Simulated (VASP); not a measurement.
# Cs2SnBr6 (Fm-3m) in VASP: settings compared, part 2 of 2

VASP 6.6.1. Earlier steps stand in the parts before.

### Step 4. Band structure, PBE, spin-orbit coupling, no magnetisation

The input, INCAR:

```
ALGO     = Normal         # electronic algorithm
EDIFF    = 1E-6           # SCF threshold, eV
ENCUT    = 520            # plane-wave cutoff, eV
GGA      = PE             # functional
GGA_COMPAT= F            
ISIF     = 2              # what is computed and relaxed
ISMEAR   = 0              # smearing method
KPAR     = 4            
LASPH    = T              # aspherical terms in the spheres
LCHARG   = F              # write CHGCAR
LORBIT   = 11             # projections on sites
LREAL    = F              # projectors in reciprocal space
LSORBIT  = T              # spin-orbit coupling
LWAVE    = F              # write WAVECAR
MAGMOM   = 0 0 0 0 0 0 0 0 0 0 0 0 0 0 0 0 0 0 0 0 0 0 0 0 0 0 0 # initial moments
NELM     = 80             # most SCF steps
PREC     = Accurate       # precision mode
SIGMA    = 0.03           # smearing width, eV
```

The input, KPOINTS:

```
k-points
0
Gamma
  4 4 4
```

The input, POSCAR:

```
Cs2SnBr6                                
1.0
    0.0000000000      5.4079703088      5.4079703088
    5.4079703088      0.0000000000      5.4079703088
    5.4079703088      5.4079703088      0.0000000000
  Cs              Sn              Br            
     2     1     6
Direct
     0.7500000000000000    0.7500000000000000    0.7500000000000000
     0.2500000000000000    0.2500000000000000    0.2500000000000000
     0.0000000000000000    0.0000000000000000    0.0000000000000000
     0.2425714188533945    0.2425714188533945    0.7574285811466055
     0.7574285811466055    0.7574285811466055    0.2425714188533945
     0.7574285811466055    0.2425714188533945    0.2425714188533945
     0.2425714188533945    0.7574285811466055    0.2425714188533945
     0.2425714188533945    0.7574285811466055    0.7574285811466055
     0.7574285811466055    0.2425714188533945    0.7574285811466055
```

KPOINTS_OPT is that of step 3.

Potentials or basis: VASP PAW PBE potentials, release 64 (Cs_sv, Sn_d, Br).

Started as:

```sh
> cat potpaw_PBE.64/Cs_sv/POTCAR potpaw_PBE.64/Sn_d/POTCAR potpaw_PBE.64/Br/POTCAR > POTCAR
> mpirun -np 4 vasp_ncl > vasp.out
```

OUTCAR:

```text
EDIFF = 1E-6
   ENCUT = 520
   GGA = PE
   ISIF = 2
   ISMEAR = 0
   LASPH = T
   LORBIT = 11
   LREAL = F
   LSORBIT = T
   NELM = 80
   PREC = Accurate

 ion  position               nearest neighbor table
   1  0.750  0.750  0.750-
   2  0.250  0.250  0.250-
   3  0.000  0.000  0.000-   4 2.62   5 2.62   6 2.62   7 2.62   8 2.62   9 2.62
   4  0.243  0.243  0.757-   3 2.62
   5  0.757  0.757  0.243-   3 2.62
   6  0.757  0.243  0.243-   3 2.62
   7  0.243  0.757  0.243-   3 2.62
   8  0.243  0.757  0.757-   3 2.62
   9  0.757  0.243  0.757-   3 2.62

  LATTYP: Found a face centered cubic cell.
 ALAT       =    10.8159406176

  Lattice vectors:

 A1 = (   0.0000000000,   5.4079703088,   5.4079703088)
 A2 = (   5.4079703088,   0.0000000000,   5.4079703088)
 A3 = (   5.4079703088,   5.4079703088,   0.0000000000)

Analysis of symmetry for initial positions (statically):
=====================================================================
 Subroutine PRICEL returns:
 Original cell was already a primitive cell.

 Routine SETGRP: Setting up the symmetry group for a
 face centered cubic supercell.

 Subroutine GETGRP returns: Found 48 space group operations
 (whereof 48 operations were pure point group operations)
 out of a pool of 48 trial point group operations.

The static configuration has the point symmetry O_h .

Analysis of symmetry for dynamics (positions and initial velocities):
=====================================================================
 Subroutine PRICEL returns:
 Original cell was already a primitive cell.

 Routine SETGRP: Setting up the symmetry group for a
 face centered cubic supercell.

 Subroutine GETGRP returns: Found 48 space group operations
 (whereof 48 operations were pure point group operations)
 out of a pool of 48 trial point group operations.

The dynamic configuration has the point symmetry O_h .

Analysis of structural, dynamic, and magnetic symmetry:
=====================================================================
 Subroutine PRICEL returns:
 Original cell was already a primitive cell.

 Routine SETGRP: Setting up the symmetry group for a
 face centered cubic supercell.

 Subroutine GETGRP returns: Found 48 space group operations
 (whereof 48 operations were pure point group operations)
 out of a pool of 48 trial point group operations.

The overall configuration has the point symmetry O_h .

 Subroutine INISYM returns: Found 48 space group operations
 (whereof 48 operations are pure point group operations),
[... 162 lines left out ...]
      6     -20.2485      1.00000
[... 701 lines left out ...]
     85       7.4331      0.00000
     86       7.4397      0.00000
 [bands above 86 left out]

------------------------ aborting loop because EDIFF is reached ----------------------------------------

  FORCE on cell =-STRESS in cart. coord.  units (eV):
  Direction    XX          YY          ZZ          XY          YZ          ZX
  --------------------------------------------------------------------------------------
  -------------------------------------------------------------------------------------
  Total        3.5424659      3.5424659      3.5424659      0.0000000      0.0000000     -0.0000000
  in kB       17.9425169     17.9425169     17.9425169      0.0000000      0.0000000     -0.0000000
  external PRESSURE =      17.9425169 kB  Pullay stress =       0.0000000 kB

 VOLUME and BASIS-vectors are now :
 -----------------------------------------------------------------------------
  energy-cutoff  :      520.00
  volume of cell :      316.32
      direct lattice vectors                 reciprocal lattice vectors
     0.000000000  5.407970309  5.407970309    -0.092456129  0.092456129  0.092456129
     5.407970309  0.000000000  5.407970309     0.092456129 -0.092456129  0.092456129
     5.407970309  5.407970309  0.000000000     0.092456129  0.092456129 -0.092456129

 POSITION                                       TOTAL-FORCE (eV/Angst)
 -----------------------------------------------------------------------------------
      8.11196      8.11196      8.11196         0.000000      0.000000      0.000000
      2.70399      2.70399      2.70399        -0.000000     -0.000000     -0.000000
      0.00000      0.00000      0.00000        -0.000000      0.000000      0.000000
      5.40797      5.40797      2.62364        -0.000000      0.000000      0.197089
      5.40797      5.40797      8.19230        -0.000000      0.000000     -0.197089
      2.62364      5.40797      5.40797         0.197089      0.000000      0.000000
      5.40797      2.62364      5.40797        -0.000000      0.197089      0.000000
      8.19230      5.40797      5.40797        -0.197089      0.000000      0.000000
      5.40797      8.19230      5.40797        -0.000000     -0.197089      0.000000
 -----------------------------------------------------------------------------------
    total drift:                               -0.000000      0.000000      0.000000

  FREE ENERGIE OF THE ION-ELECTRON SYSTEM (eV)
  ---------------------------------------------------
  free  energy   TOTEN  =       -27.1561234808 eV

  energy  without entropy=      -27.1561234808  energy(sigma->0) =      -27.15612348

 Spin-Orbit-Coupling matrix elements

 Ion:    1  E_soc:     -0.3241920
 l=   1
     0.0000000    -0.0540045    -0.0540045
    -0.0540045     0.0000000    -0.0540045
    -0.0540045    -0.0540045     0.0000000
 l=   2
     0.0000000    -0.0000044     0.0000000    -0.0000044    -0.0000231
    -0.0000044     0.0000000    -0.0000174    -0.0000044    -0.0000058
     0.0000000    -0.0000174     0.0000000    -0.0000174     0.0000000
    -0.0000044    -0.0000044    -0.0000174     0.0000000    -0.0000058
    -0.0000231    -0.0000058     0.0000000    -0.0000058     0.0000000
 l=   3
     0.0000000     0.0000000     0.0000000     0.0000000     0.0000000     0.0000000     0.0000000
     0.0000000     0.0000000     0.0000000     0.0000000     0.0000000     0.0000000     0.0000000
     0.0000000     0.0000000     0.0000000     0.0000000     0.0000000     0.0000000     0.0000000
     0.0000000     0.0000000     0.0000000     0.0000000     0.0000000     0.0000000     0.0000000
[... 149 lines left out ...]
 l=   2
     0.0000000    -0.0000004     0.0000000    -0.0000003     0.0000011
    -0.0000004     0.0000000     0.0000000    -0.0000003     0.0000011
     0.0000000     0.0000000     0.0000000    -0.0000005     0.0000000
    -0.0000003    -0.0000003    -0.0000005     0.0000000    -0.0000002
     0.0000011     0.0000011     0.0000000    -0.0000002     0.0000000
 l=   3
     0.0000000     0.0000000     0.0000000     0.0000000     0.0000000     0.0000000     0.0000000
     0.0000000     0.0000000     0.0000000     0.0000000     0.0000000     0.0000000     0.0000000
     0.0000000     0.0000000     0.0000000     0.0000000     0.0000000     0.0000000     0.0000000
     0.0000000     0.0000000     0.0000000     0.0000000     0.0000000     0.0000000     0.0000000
     0.0000000     0.0000000     0.0000000     0.0000000     0.0000000     0.0000000     0.0000000
     0.0000000     0.0000000     0.0000000     0.0000000     0.0000000     0.0000000     0.0000000
     0.0000000     0.0000000     0.0000000     0.0000000     0.0000000     0.0000000     0.0000000

 total charge

# of ion       s       p       d       tot
------------------------------------------
    1        1.834   4.711   0.024   6.569
    2        1.834   4.711   0.024   6.569
    3        1.009   0.963  10.141  12.113
    4        1.616   3.247   0.012   4.875
    5        1.616   3.247   0.012   4.875
    6        1.616   3.247   0.012   4.875
    7        1.616   3.247   0.012   4.875
    8        1.616   3.247   0.012   4.875
    9        1.616   3.247   0.012   4.875
--------------------------------------------------
tot         14.373  29.866  10.259  54.499

 magnetization (x)

# of ion       s       p       d       tot
------------------------------------------
    1       -0.000  -0.000  -0.000  -0.000
    2       -0.000  -0.000  -0.000  -0.000
    3        0.000   0.000   0.000   0.000
    4        0.000   0.000   0.000   0.000
    5       -0.000   0.000   0.000   0.000
    6        0.000   0.000   0.000   0.000
    7        0.000   0.000  -0.000   0.000
    8        0.000   0.000   0.000   0.000
    9        0.000  -0.000  -0.000  -0.000
--------------------------------------------------
tot          0.000   0.000  -0.000   0.000

 magnetization (y)

# of ion       s       p       d       tot
------------------------------------------
    1        0.000   0.000  -0.000  -0.000
    2        0.000   0.000  -0.000  -0.000
    3        0.000   0.000   0.000   0.000
    4        0.000   0.000  -0.000   0.000
    5        0.000   0.000  -0.000   0.000
    6       -0.000   0.000   0.000   0.000
    7        0.000   0.000   0.000   0.000
    8       -0.000   0.000   0.000   0.000
    9        0.000   0.000   0.000   0.000
--------------------------------------------------
tot         -0.000   0.000  -0.000   0.000

 magnetization (z)

# of ion       s       p       d       tot
------------------------------------------
    1        0.000   0.000  -0.000  -0.000
    2        0.000   0.000  -0.000  -0.000
    3       -0.000   0.000   0.000  -0.000
    4        0.000   0.000   0.000   0.000
    5        0.000   0.000   0.000   0.000
    6        0.000   0.000  -0.000   0.000
    7       -0.000   0.000   0.000   0.000
    8        0.000   0.000  -0.000   0.000
    9       -0.000   0.000   0.000   0.000
--------------------------------------------------
tot          0.000   0.000  -0.000   0.000
```

It took 1.5 h on 4 MPI ranks of Intel Xeon Platinum 8259CL at 2.50GHz (Skylake/Cascade Lake), shared host; peak memory 1.5 GiB.

Results:

```yaml
Free_energy: -27.1561 eV
Pressure: 1.8 GPa
Largest_force: 0.197 eV/Å
Valence_electrons_inside_the_program's_atomic_spheres: Cs 6.57; Sn 12.11; Br 4.88
```

Forces in eV/Å, atoms in the order of the input:
```
Cs   0.000  0.000  0.000
Cs   0.000  0.000  0.000
Sn   0.000  0.000  0.000
Br   0.000  0.000  0.197
Br   0.000  0.000 -0.197
Br   0.197  0.000  0.000
Br   0.000  0.197  0.000
Br  -0.197  0.000  0.000
Br   0.000 -0.197  0.000
```

### Step 5. The runs side by side

```tsv
level	potentials or basis	spin	gap on the mesh (eV)	pressure (GPa)	largest force (eV/Å)
PBE	VASP PAW PBE potentials, release 64 (Cs_sv, Sn_d, Br)	off	1.35	1.8	0.18
LDA	VASP PAW LDA potentials, release 64 (Cs_sv, Sn_d, Br)	off	1.15	-1.4	0.07
PBE	VASP PAW PBE potentials, release 64 (Cs_sv, Sn_d, Br)	SOC, no magnetisation	-	1.8	0.20
```

Alike in all rows: task band structure; cell as given; k mesh 4 × 4 × 4; cutoff (eV) 520; smearing gaussian 0.03 eV.

Caveats: spin-orbit coupling is left out, which moves the levels of the heavy elements (some runs).

Absolute energies hang on the potentials; compare differences alone.
